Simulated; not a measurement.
Space group Fm-3m (No. 225). a = 6.548 Å, b = 6.548 Å, c = 6.548 Å, α = 90.00°, β = 90.00°, γ = 90.00°
```tsv
atom	site	symmetry	x	y	z
Li	4b	m-3m	0.5000	0.0000	0.0000
Li	8c	-43m	0.2500	0.7500	0.7500
Sb	4a	m-3m	0.0000	0.0000	0.0000
```

Equation of state of this Li3Sb structure (not necessarily the ground state), with shape and atoms relaxed at each volume where symmetry leaves them free. All numbers below come from DFT PBE, scalar-relativistic, plane waves, PAW.

Plane waves to 420 eV, a k mesh through Γ of 8×8×8 on the computed 4-atom cell and Gaussian smearing (0.02 eV); no spin polarisation.

```csv
V (Å³/atom),E − E(largest V) (meV/atom),P (GPa),gap on mesh (eV)
15.438,17.13,5.36,0.78
15.965,2.29,3.72,0.77
16.491,-7.55,2.31,0.75
17.017,-13.08,1.09,0.73
17.543,-14.89,0.04,0.72
18.070,-13.48,-0.87,0.70
18.596,-9.28,-1.66,0.69
19.298,0.00,-2.55,0.67
```

Question: Fit a third-order Birch–Murnaghan equation to E(V).

Answer: V0 = 17.56 Å³/atom, B0 = 32 GPa, B0' = 3.8.

Spin-orbit coupling is left out, which matters for the bands of heavy elements.

Wall time of the runs with 4 atoms in the input, where recorded: PBE cell relaxation, 2 s on 2 threads of Intel Xeon 6975P-C (Granite Rapids); PBE single point (7 runs), 2 to 2.9 s each on one thread of Arm Neoverse V1. This isn't a like-for-like benchmark. The hosts were shared, so the times are rough. The program was a development build.
